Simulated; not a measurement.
AlCu (space group P-1) relaxed with several functionals (plane waves to 420 eV, scalar-relativistic PAW, no spin-orbit coupling, symmetry kept). The database cell has 13.64 Å³/atom; its temperature or method isn't stated, so the comparison with it is no error of the functional. No moments.

```
functional conventional cell V (Å³/atom) against the database cell (%) gap on mesh (eV) largest moment (μB)
       PBE  a = 4.104 Å, b = 6.382 Å, c = 6.399 Å, α = 102.04°, β = 108.62°, γ = 108.75°        14.10                            3.4              0.00                 0.00
       LDA     a = 4.014 Å, b = 6.246 Å, c = 6.250 Å, α = 65.48°, β = 71.35°, γ = 71.26°        13.18                           -3.4              0.00                 0.00
```

Run times: of two of the runs behind this, the shorter took 2.1 min of wall time and the longer 7.7 min, on 2 threads of AMD EPYC 9R45 (Zen 5) or Arm Neoverse V1. Shared hosts; development build.
